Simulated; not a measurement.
Zn: the effect of functional

Zn:

```
Zn
1.0
     0.00000    1.99063    1.99063
     1.99063    0.00000    1.99063
     1.99063    1.99063    0.00000
Zn
1
Direct
  0.00000 0.00000 0.00000
```

This isn't the form of Zn at room conditions, which is hcp.

The cell isn't the ideal one: volume scaled by 1.04.

Alike in all runs:

| Quantity | Value |
| --- | --- |
| Program | unnamed code |
| Task | single point |
| Potentials or basis | all-electron LAPW, scalar-relativistic |
| Cutoff | 232 eV (chosen from the basis error) |
| Basis error allowed | 0.001 eV/atom |
| k mesh | 12 × 12 × 12 |
| Occupations | fermi-dirac, width 0.05 eV |
| Spin | no spin polarisation |

One run gave: pressure -10.2 GPa. Which functional did it use?
A. LDA
B. PBEsol
C. r2SCAN

A.

```tsv
functional	pressure (GPa)
LDA	-10.2
PBEsol	-7.2
r2SCAN	-6.7
```

Wall times: LDA single point, 4.6 s; PBEsol single point, 4.7 s; r2SCAN single point, 5.9 s. They ran on one thread of Arm Neoverse V1. This isn't a like-for-like benchmark. The hosts were shared, so the times are rough. The program was a development build.
